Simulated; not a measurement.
**Does relaxation matter for the field gradients of V2O5?**

Start: a measured structure from the Crystallography Open Database (COD), atoms as given.

```cif
data_V2O5
_symmetry_space_group_name_H-M 'Pmmn:1'
_symmetry_Int_Tables_number 59
_cell_length_a 3.5640
_cell_length_b 11.5120
_cell_length_c 4.3680
_cell_angle_alpha 90.000
_cell_angle_beta 90.000
_cell_angle_gamma 90.000
loop_
_atom_site_label
_atom_site_type_symbol
_atom_site_symmetry_multiplicity
_atom_site_Wyckoff_symbol
_atom_site_fract_x
_atom_site_fract_y
_atom_site_fract_z
V V 4 e 0.0000 0.8512 0.1083
O5 O 4 e 0.0000 0.8543 0.4690
O9 O 4 e 0.0000 0.6811 0.9970
O13 O 2 a 0.0000 0.0000 0.9990
```

One atom of each set is listed.

The numbers come from a DFT calculation (PBE, plane waves and PAW (field gradients read without the response of the frozen cores, which leaves them typically 4 to 6 % off), scalar-relativistic, 420 eV cutoff, Γ-centred 7×2×6 k-points, Fermi–Dirac smearing 0.02 eV).

The largest force at the start is 0.44 eV/Å. Relaxing the ions at fixed cell moves them by 0.031 Å at most (atom 8, O) and 0.022 Å rms.

| site | moved (Å) | first shell before | first shell after | V_zz before (10²¹ V/m²) | η before |
| --- | --- | --- | --- | --- | --- |
| V | 0.022 | 5 O at 1.58–2.02 Å | 5 O at 1.58–2.03 Å | -0.76 | 0.28 |
| O5 | 0.031 | 1 V at 1.58 Å | 1 V at 1.58 Å | -1.18 | 0.76 |
| O9 | 0.010 | 3 V at 1.88–2.02 Å | 3 V at 1.88–2.03 Å | -5.30 | 0.69 |
| O13 | 0.012 | 2 V at 1.78 Å, angle 149° | 2 V at 1.78 Å, angle 148° | -6.24 | 0.01 |

Problem. What are V_zz and η after the relaxation?

Solution. 

```
site  V_zz after  η after  change of V_zz
   V       -0.77     0.45           -0.01
  O5       -1.15     0.73           +0.03
  O9       -5.22     0.71           +0.08
 O13       -6.12     0.02           +0.12
```

The largest change of V_zz is on O13, from -6.24 to -6.12. The whole tensor moves most on V, by 0.26 along its most changed direction. In per cent, |V_zz| changes by +2 on V, -2 on O (all sites that start above 0.5). Where |V_zz| stays above 0.1, η moves most on V, from 0.28 to 0.45.

Before: At this cell the principal stresses reach 5 GPa in size with PBE, which can matter for small gradients.

Timing: of two timed runs behind this (inputs of 14 atoms), the shorter took 22 s of wall time and the longer 63 s, on one thread of Intel Xeon Platinum 8488C (Sapphire Rapids). Launch command: `dft run input.yaml --threads 1 --pin off --max-ram 3072MiB --backend cpu --events-out ev --progress --plain --runs-dir out`. The hosts were shared, and the program was a development build.
